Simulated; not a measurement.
Born–Oppenheimer molecular dynamics of a 20-atom YGe cell at 23.83 Å³/atom, computed with an electronic-structure code: Langevin thermostat at 2260 K, 30 steps of 3.0 fs, friction 0.005 1/fs. The run is short and the cell small, so it isn't an equilibrium average.

```yaml
crystal:
  lattice:
    - [7.915091, 0.140187, 0.008963]
    - [0.140187, 7.903958, -0.232793]
    - [0.008963, -0.232793, 7.627204]
  atoms:
    - { symbol: "Y", position: [0.2916200244, 0.8226367268, 0.3524450504] }
    - { symbol: "Y", position: [0.7000579809, 0.2419037306, 0.2828798048] }
    - { symbol: "Y", position: [0.7704056186, 0.6465299035, 0.7854296241] }
    - { symbol: "Y", position: [0.3624740158, 0.8504266775, 0.9210383363] }
    - { symbol: "Y", position: [0.2119011757, 0.1875402468, 0.7737360051] }
    - { symbol: "Y", position: [0.6031480886, 0.0012168133, 0.633637262] }
    - { symbol: "Y", position: [0.3909654864, 0.4307113248, 0.1264423441] }
    - { symbol: "Y", position: [0.0590365779, 0.5068772251, 0.4833366029] }
    - { symbol: "Y", position: [0.8419714178, 0.9978087984, 0.9580554843] }
    - { symbol: "Y", position: [0.7434520314, 0.6825622266, 0.2327029589] }
    - { symbol: Ge, position: [0.0764797816, 0.8953605246, 0.7146541885] }
    - { symbol: Ge, position: [0.5326434625, 0.2576688916, 0.8547300844] }
    - { symbol: Ge, position: [0.2064989881, 0.5345165965, 0.7917918277] }
    - { symbol: Ge, position: [0.942683262, 0.3448384622, 0.0455169619] }
    - { symbol: Ge, position: [0.0019194277, 0.0440688818, 0.4826842807] }
    - { symbol: Ge, position: [0.8998518808, 0.2830870344, 0.6820127467] }
    - { symbol: Ge, position: [0.1140021482, 0.188632933, 0.2244348529] }
    - { symbol: Ge, position: [0.4400956614, 0.5229490643, 0.5445428506] }
    - { symbol: Ge, position: [0.3677480442, 0.2329026115, 0.4791476574] }
    - { symbol: Ge, position: [0.035649099, 0.7024948825, 0.0557841597] }
  symmetry: { detect: false }
basis:
  ecutwfc: 420
  xc_grid: 1
kpoints:
  mp_grid: { grid: [1, 1, 1], shift: [0.25, 0.25, 0.25] }
hamiltonian:
  xc: pbe
scf:
  occupations: { method: fermi_dirac, width: 0.1948 }
  lower_state_search: "off"
  convergence: { dr2_threshold: 1.0e-05 }
output:
  forces: true
  stress: true
md:
  timestep: 3.0
  n_steps: 30
  ensemble: nvt_langevin
  friction: 0.005
  temperature: 2260.0
  initial_velocities: maxwell_boltzmann
  seed: 32499
```

```bash
dft run input.yaml --threads 2 --pin off --max-ram 5120MiB --backend cpu --events-out ev --progress --plain --runs-dir out
```

Theory: DFT PBE, scalar-relativistic, plane waves, PAW.

6 frames, positions in Å (not wrapped into the cell) and forces in eV/Å:

```xyz
20
Lattice="7.915 0.140 0.009 0.140 7.904 -0.233 0.009 -0.233 7.627" Properties=species:S:1:pos:R:3:forces:R:3 pbc="T T T" time_fs=0.0 temperature_K=2147 free_energy_over_first_frame_eV=0.000
Y     2.427    6.461    2.499   -0.340    1.010    0.360
Y     5.577    1.944    2.108    0.540   -0.510    1.530
Y     6.196    5.035    5.847   -0.220   -1.970   -0.500
Y     2.996    6.558    6.830    0.700   -0.750    1.310
Y     1.710    1.332    5.860   -0.530    0.630    1.770
Y     4.780   -0.053    4.838    1.120   -0.950   -2.500
Y     3.156    3.430    0.868   -2.090    1.310    0.640
Y     0.543    3.902    3.569    0.110   -0.300   -2.010
Y     6.813    7.782    7.083   -0.330    1.170    1.290
Y     5.982    5.445    1.623   -0.870    0.210    1.200
Ge    0.737    6.921    5.243   -0.130   -3.840    0.150
Ge    4.260    1.912    6.464    1.830    0.370    0.510
Ge    1.716    4.069    5.917    0.340    0.870    1.800
Ge    7.510    2.847    0.275   -0.730    1.800   -0.980
Ge    0.026    0.236    3.671   -2.260    0.650   -2.540
Ge    7.168    2.205    5.144   -2.450    0.210    0.280
Ge    0.931    1.455    1.669    1.740   -1.100   -0.030
Ge    3.562    4.068    4.036    1.340    1.770   -0.540
Ge    2.948    1.781    3.604    0.570   -0.670   -2.300
Ge    0.381    5.545    0.262    1.650    0.110    0.560
20
Lattice="7.915 0.140 0.009 0.140 7.904 -0.233 0.009 -0.233 7.627" Properties=species:S:1:pos:R:3:forces:R:3 pbc="T T T" time_fs=18.0 temperature_K=2510 free_energy_over_first_frame_eV=-1.582
Y     2.460    6.550    2.464   -0.460    0.700    0.530
Y     5.710    1.979    2.359    0.220    0.180    0.030
Y     6.184    4.868    5.892   -0.370   -1.240   -0.380
Y     2.906    6.529    6.919    1.230   -0.270    0.870
Y     1.608    1.312    5.888    0.420    1.320    1.030
Y     4.814   -0.140    4.760    1.050   -1.270   -1.390
Y     3.011    3.279    0.830   -0.640    1.270    0.850
Y     0.511    3.984    3.430    0.790   -0.740   -0.390
Y     6.783    7.719    7.108   -0.170    1.450    0.860
Y     6.012    5.510    1.696   -1.400    0.070    1.140
Ge    0.873    6.899    5.144   -1.370   -3.490   -1.150
Ge    4.244    1.939    6.337    1.560    0.400    0.080
Ge    1.754    4.109    5.964    0.030    0.390    0.390
Ge    7.612    2.943    0.234   -2.020    2.260   -1.120
Ge   -0.022    0.405    3.562   -1.480   -0.540   -0.650
Ge    7.103    2.237    5.199   -2.030    0.020   -0.160
Ge    0.888    1.511    1.566    2.170   -1.970    0.790
Ge    3.628    4.110    3.978    0.730    1.400   -0.700
Ge    3.040    1.719    3.615    0.030   -0.030   -1.290
Ge    0.369    5.547    0.324    1.690    0.090    0.640
20
Lattice="7.915 0.140 0.009 0.140 7.904 -0.233 0.009 -0.233 7.627" Properties=species:S:1:pos:R:3:forces:R:3 pbc="T T T" time_fs=36.0 temperature_K=2875 free_energy_over_first_frame_eV=-2.538
Y     2.478    6.652    2.458   -0.780    0.450    0.650
Y     5.824    2.043    2.646   -1.720    1.850   -2.180
Y     6.143    4.681    5.943   -0.630    0.460   -0.110
Y     2.854    6.515    7.022    1.650    0.300    0.410
Y     1.568    1.328    5.944    0.270    0.000   -0.500
Y     4.902   -0.291    4.573    0.460   -0.650    0.390
Y     2.843    3.210    0.839    1.090    1.330    0.570
Y     0.483    4.039    3.258    1.330   -0.830    0.890
Y     6.739    7.707    7.139   -0.020    1.240    0.610
Y     6.056    5.562    1.826   -1.610    0.020    0.440
Ge    0.984    6.708    5.068   -1.360   -1.640   -1.440
Ge    4.299    2.027    6.252    1.050   -0.200   -0.450
Ge    1.756    4.165    6.019   -0.020    0.110   -0.660
Ge    7.673    3.071    0.167   -1.620    1.030    0.380
Ge   -0.133    0.511    3.438    0.660   -2.610    1.600
Ge    7.030    2.271    5.239   -0.910   -1.190   -0.060
Ge    0.907    1.459    1.546    1.000   -1.060   -0.450
Ge    3.696    4.244    3.888    0.370    0.770   -0.580
Ge    3.106    1.682    3.569   -0.300    0.390   -0.310
Ge    0.409    5.542    0.399    1.090    0.220    0.790
20
Lattice="7.915 0.140 0.009 0.140 7.904 -0.233 0.009 -0.233 7.627" Properties=species:S:1:pos:R:3:forces:R:3 pbc="T T T" time_fs=54.0 temperature_K=2889 free_energy_over_first_frame_eV=-1.946
Y     2.473    6.735    2.439   -0.930    0.180    0.750
Y     5.876    2.185    2.875   -2.790    2.670   -3.200
Y     6.097    4.535    5.952   -0.950    2.860    0.130
Y     2.841    6.555    7.093    1.330    0.290   -0.500
Y     1.555    1.329    6.007    0.050   -0.760   -1.730
Y     5.007   -0.486    4.341   -0.130    0.430    1.890
Y     2.684    3.222    0.882    2.510    1.340   -0.030
Y     0.494    4.045    3.131    1.230   -0.940    1.670
Y     6.718    7.777    7.170    0.060    0.530    0.430
Y     6.075    5.612    1.952   -0.910   -0.310   -0.880
Ge    1.013    6.419    4.922   -0.800    0.000   -0.450
Ge    4.375    2.097    6.145    0.130   -0.620   -0.350
Ge    1.772    4.195    6.001    0.270   -0.260   -0.660
Ge    7.680    3.185    0.068   -0.890   -0.250    1.640
Ge   -0.218    0.454    3.367    1.400   -3.330    1.440
Ge    6.911    2.241    5.288    0.760   -2.760    0.640
Ge    0.958    1.352    1.558    0.060   -0.220   -1.110
Ge    3.755    4.421    3.770    0.300    0.230   -0.320
Ge    3.186    1.675    3.535   -0.670    0.240    0.120
Ge    0.521    5.498    0.491   -0.030    0.690    0.540
20
Lattice="7.915 0.140 0.009 0.140 7.904 -0.233 0.009 -0.233 7.627" Properties=species:S:1:pos:R:3:forces:R:3 pbc="T T T" time_fs=72.0 temperature_K=2171 free_energy_over_first_frame_eV=-1.235
Y     2.434    6.776    2.447   -0.570    0.250    0.640
Y     5.796    2.352    2.956   -0.920    1.080   -2.700
Y     6.017    4.482    5.941   -0.610    3.410    0.000
Y     2.870    6.575    7.133    0.810    0.030   -1.260
Y     1.545    1.360    6.057    0.000   -1.040   -2.120
Y     5.106   -0.673    4.203   -0.420    1.650    2.670
Y     2.566    3.279    0.964    3.560    1.360   -0.530
Y     0.506    4.036    3.082    0.500   -1.910    1.790
Y     6.698    7.839    7.192    0.020    0.120    0.420
Y     6.059    5.637    1.998   -0.030   -0.660   -1.950
Ge    0.992    6.143    4.732   -0.590    1.610    1.090
Ge    4.457    2.161    6.064   -1.270   -1.140   -0.030
Ge    1.807    4.167    5.941    0.590   -0.420   -0.010
Ge    7.641    3.268    0.025   -0.490   -0.600    1.890
Ge   -0.222    0.255    3.324   -0.290   -1.060    0.230
Ge    6.786    2.114    5.352    1.780   -2.970    0.480
Ge    1.019    1.261    1.499   -0.750   -0.300   -0.680
Ge    3.778    4.637    3.616    0.260   -0.490    0.130
Ge    3.225    1.668    3.517   -1.010   -0.050    0.320
Ge    0.622    5.452    0.604   -0.560    1.140   -0.370
20
Lattice="7.915 0.140 0.009 0.140 7.904 -0.233 0.009 -0.233 7.627" Properties=species:S:1:pos:R:3:forces:R:3 pbc="T T T" time_fs=90.0 temperature_K=2422 free_energy_over_first_frame_eV=-0.892
Y     2.336    6.854    2.440    0.800    0.040    0.810
Y     5.700    2.523    2.919    0.000   -0.460   -1.060
Y     5.917    4.545    5.931   -0.070    1.510   -0.130
Y     2.941    6.586    7.140    0.380   -0.270   -1.400
Y     1.538    1.343    6.012   -0.290   -0.920   -1.430
Y     5.237   -0.815    4.145   -1.140    2.630    2.980
Y     2.542    3.417    1.097    3.370    0.080   -0.990
Y     0.502    3.935    3.121    0.070   -2.820    1.150
Y     6.656    7.862    7.204    0.080   -0.230    0.770
Y     6.042    5.633    1.942    0.480   -0.770   -2.560
Ge    0.965    5.934    4.611   -0.300    2.690    2.430
Ge    4.462    2.148    5.974   -1.910   -0.990    0.260
Ge    1.868    4.095    5.923    0.790   -0.030    0.370
Ge    7.583    3.350    0.042   -0.090   -0.780    1.540
Ge   -0.208    0.003    3.375   -1.140    0.940   -0.450
Ge    6.726    1.931    5.455    1.710   -1.200   -1.020
Ge    1.034    1.177    1.397   -0.800    0.410   -0.720
Ge    3.813    4.810    3.520   -0.340   -1.070    0.370
Ge    3.200    1.693    3.550   -0.880   -0.140    0.140
Ge    0.665    5.433    0.710   -0.720    1.370   -1.080
```

Over the second half the temperature averages 2532 K and the pressure (kinetic part included, positive in compression) 7.7 GPa. Mean square displacements at the end: Ge 0.39 Å², Y 0.39 Å² (from the start of this run, the atoms' common shift taken off).

One k point is coarse for so small a cell, so forces and above all the pressure are rough.

It took 8.4 min on 2 threads of AMD EPYC (Zen 3) (shared host), peak memory 0.78 GiB.